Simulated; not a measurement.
Crystal: Li2Se.

```
Se Li
1.0
     0.00000    3.00250    3.00250
     3.00250    0.00000    3.00250
     3.00250    3.00250    0.00000
Se Li
1 2
Direct
  0.00000 0.00000 0.00000
  0.75000 0.75000 0.75000
  0.25000 0.25000 0.25000
```

- Program: an electronic-structure code
- Task: single point
- Functional: PBE
- Potentials or basis: all-electron LAPW, scalar-relativistic
- Cutoff: 167 eV (chosen from the basis error)
- Basis error allowed: 0.001 eV/atom
- k mesh: 8 × 8 × 8
- Occupations: fermi-dirac, width 0.05 eV
- Spin: no spin polarisation

On this cell: pressure 0.0 GPa; largest force zero by symmetry; band gap on the k mesh 2.98 eV, indirect (least direct gap 3.38 eV).

The same run follows on a disturbed copy (atoms moved at random, drawn with an rms of 0.05 Å):

```
Se Li
1.0
     0.00000    3.00250    3.00250
     3.00250    0.00000    3.00250
     3.00250    3.00250    0.00000
Se Li
1 2
Cartesian
  -0.0164 0.0039 -0.0349
  4.5119 4.5046 4.5244
  1.5125 1.5426 1.4858
```

**Question.** What does the disturbed cell give?

**Answer.** The energy moves by +1.9 meV/atom; pressure 0.1 GPa; largest force 0.152 eV/Å; band gap on the k mesh 2.94 eV, indirect (least direct gap 3.34 eV).

Forces in eV/Å, atoms in the order of the input:
```
Se   0.079  0.060  0.115
Li  -0.037  0.024 -0.113
Li  -0.043 -0.084 -0.002
```

Stress tensor (GPa, compression positive):
```
 0.07  0.13 -0.10
 0.13  0.08  0.01
-0.10  0.01  0.07
```

A k mesh can miss the band edges.

Cost: of two timed runs behind this (PBE single point; inputs of 3 atoms), the shorter needed 2.9 s of wall time and the longer 32 s, on 2 threads of Arm Neoverse V1. Launch command: `dft run input.yaml --threads 2 --pin off --max-ram 6144MiB --backend cpu --events-out ev --progress --plain --runs-dir out`. The hosts were shared with other jobs. The program was a development build.
